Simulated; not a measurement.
## EuMg (Pm-3m): couplings from the magnetic force theorem

The geometry is a structure from the Materials Project, repeated to hold the magnetic orders, held fixed and not relaxed.

Settings: PBE, 5×8×5 k mesh, Fermi–Dirac smearing of 0.025 eV. PAW means the program on its default frozen-core files. Site moments are integrated in spheres about the atoms.

The input and its command:

```yaml
crystal:
  lattice:
    - [0.0, 4.04133276, 4.04133276]
    - [4.04133276, 0.0, 0.0]
    - [0.0, 4.04133276, -4.04133276]
  atoms:
    - { symbol: Eu, position: [0.5, 0.5, 0.0], spin: 6.9 }
    - { symbol: Eu, position: [0.0, 0.5, 0.5], spin: -6.9 }
    - { symbol: Mg, position: [0.0, 0.0, 0.0] }
    - { symbol: Mg, position: [0.5, 0.0, 0.5] }
magnetization:
  spin_polarized: true
kpoints:
  mp_grid: { grid: [5, 8, 5] }
scf:
  occupations: { method: fermi_dirac, width: 0.025 }
  lower_state_search: "off"
hamiltonian:
  xc: pbe
  pseudopotentials: { kind: paw }
output:
  eigenvalues: false
  eigenstates:
    nscf_kmesh: { grid: [5, 8, 5] }
    top_band: c77
    exchange_couplings: { magnetic: [{ species: Eu }] }
```

Command: `dft run input.yaml --threads 2 --pin off --max-ram 6144MiB --backend cpu --events-out ev --progress --plain --runs-dir out`

Site moments (μB): Eu1 6.94, Eu2 -6.94, Mg3 0.00, Mg4 0.00. Cell moment 0.00 μB.

Couplings come from the force theorem (directions of the magnetic atoms constrained, all else relaxed) on a 5×8×5 mesh, with E = −Σ J e_i·e_j over ordered pairs of unit vectors, so positive J favours parallel moments.

```csv
pair,count,J PAW (meV)
"Eu1–Eu at 4.04 Å, set 1",2,-1.18
"Eu1–Eu at 4.04 Å, set 2",4,-1.14
"Eu1–Eu at 5.72 Å, set 1",4,-1.22
"Eu1–Eu at 5.72 Å, set 2",8,-0.78
Eu1–Eu at 7.00 Å,8,+1.38
"Eu1–Eu at 8.08 Å, set 1",4,+0.53
"Eu1–Eu at 8.08 Å, set 2",2,+1.07
"Eu1–Eu at 9.04 Å, set 1",8,-0.04
"Eu1–Eu at 9.04 Å, set 2",8,+0.06
"Eu1–Eu at 9.04 Å, set 3",8,-0.03
"Eu1–Eu at 9.90 Å, set 1",8,-0.15
"Eu1–Eu at 9.90 Å, set 2",16,-0.22
"Eu1–Eu at 11.43 Å, set 1",4,-0.03
"Eu1–Eu at 11.43 Å, set 2",8,-0.08
"Eu1–Eu at 12.12 Å, set 1",24,+0.01
"Eu1–Eu at 12.12 Å, set 2",2,-0.08
"Eu1–Eu at 12.12 Å, set 3",4,-0.29
```

Pairs at one distance with different couplings are listed as sets.

The program reports that this state isn't the lowest of its own couplings. The gain of the softest rotation is smaller than what its band sum leaves out of a whole turn, though, so more bands could change its sign.

The couplings come from one mesh, and their convergence in k wasn't tested.

Without U a semilocal functional puts the f levels too near the Fermi level, which can change moments and the order of magnetic states; site and cell moments are spin moments. The runs typed with the search for lower states off end where their start leads. Spin–orbit coupling is left out although heavy atoms are present. With open f shells a run can end in a state that isn't the lowest. These are results for the start and cell typed. The real compound can order otherwise, in a larger cell, or not at all, since semilocal functionals at zero temperature often overstate magnetism.

The run behind this (4 atoms in its input) needed 1.7 min on 2 threads of Intel Xeon 6975P-C (Granite Rapids), with a peak memory of 1.7 GiB. The host was shared, so the time is rough. The program was a development build.
